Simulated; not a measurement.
CsH (Fm-3m): PBEsol against r²SCAN

```xyz
2
Lattice="0.0000 3.1251 3.1251 3.1251 0.0000 3.1251 3.1251 3.1251 0.0000" Properties=species:S:1:pos:R:3 pbc="T T T"
Cs    0.0000    0.0000    0.0000
H     3.1251    3.1251    3.1251
```

This cell (30.52 Å³ an atom) was relaxed by PAW under PBEsol, and each functional gets its own cell relaxed so. Quantity: Kohn-Sham band edges (generalised Kohn-Sham for r²SCAN; the gap between refined extrema, the direct gap on the fine mesh).

Runs: (1) PBEsol, all-electron LAPW, scalar-relativistic; k mesh 8×8×8, fixed occupations, basis error target 1 meV/atom. (2) r²SCAN, all-electron LAPW, scalar-relativistic; k mesh 6×6×6, fixed occupations, basis error target 1 meV/atom.

Under PBEsol: gap = 2.06 eV, least direct gap = 2.06 eV, electron conductivity mass = 0.437 mₑ, ε∞ without local fields (PAW) = 3.51.

Question: Which way does r²SCAN move the volume, and by how much?

Answer: a = 6.376 Å, 32.40 Å³ an atom: 6.2 % larger.

Question: What does r²SCAN give for these quantities?

Answer: 

```
                     quantity    PBEsol    r²SCAN  change
                          gap   2.06 eV   2.68 eV   +30 %
             least direct gap   2.06 eV   2.68 eV   +30 %
   electron conductivity mass  0.437 mₑ  0.468 mₑ    +7 %
ε∞ without local fields (PAW)      3.51      2.97   -15 %
```

Keep in mind: no spin-orbit coupling on heavy atoms; semilocal gaps are low, and light masses and ε∞ follow the gap.

Run times: 6 timed runs behind this (inputs of 2 atoms) took 3.1 to 76 s of wall time each (median 32 s), on one thread of Arm Neoverse V2. Of these: PBEsol band structure (2 runs), 27 to 37 s each; r2SCAN band structure (2 runs), 40 to 76 s each. This isn't a like-for-like benchmark. The hosts were shared with other jobs. The program was a development build.
